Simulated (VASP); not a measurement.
The system is HfRu.

```
Ru Hf
1.0
     3.26989    0.00000    0.00000
     0.00000    3.26989    0.00000
     0.00000    0.00000    3.26989
Ru Hf
1 1
Direct
  0.50000 0.50000 0.50000
  0.00000 0.00000 0.00000
```

```yaml
Program: VASP 6.6.1
Task: relaxation of cell and atoms
Functional: r2SCAN
Potentials_or_basis: VASP PAW PBE potentials, release 64 (Ru_pv, Hf_pv)
Cutoff: 600 eV
k_mesh: 6 × 6 × 6
Occupations: fermi-dirac, width 0.0578 eV
Spin: no spin polarisation
```

At the start: pressure -7.3 GPa; volume 17.48 Å³/atom.

Question: Where does the relaxation end?

Answer: Over 4 steps the energy falls by 15.1 meV/atom and the volume is 16.83 Å³/atom (-3.7 %); space group Pm-3m (No. 221, to 0.05 Å).

Step by step:
```csv
step,energy change (eV),largest force (eV/Å),pressure (GPa),volume (Å³)
1,0.0000,0.0000,-7.28,34.96
2,0.1140,0.0000,19.30,31.10
3,-0.0301,0.0000,-0.20,33.70
4,-0.0302,0.0000,-0.01,33.67
```

Final structure:
```
Ru Hf
1.0
     3.22898    0.00000    0.00000
     0.00000    3.22898    0.00000
     0.00000    0.00000    3.22898
Ru Hf
1 1
Cartesian
  1.6145 1.6145 1.6145
  0.0000 3.2290 3.2290
```

Caveat: the PAW data sets were made with another functional, which shifts forces and pressure a little.

The r2SCAN cell relaxation behind this (2 atoms in its input) took 8.9 min of wall time on one MPI rank of Intel Xeon Platinum 8488C (Sapphire Rapids). Launch command: `mpirun -np 1 vasp_std > vasp.out`. The host was shared, so the time is rough.
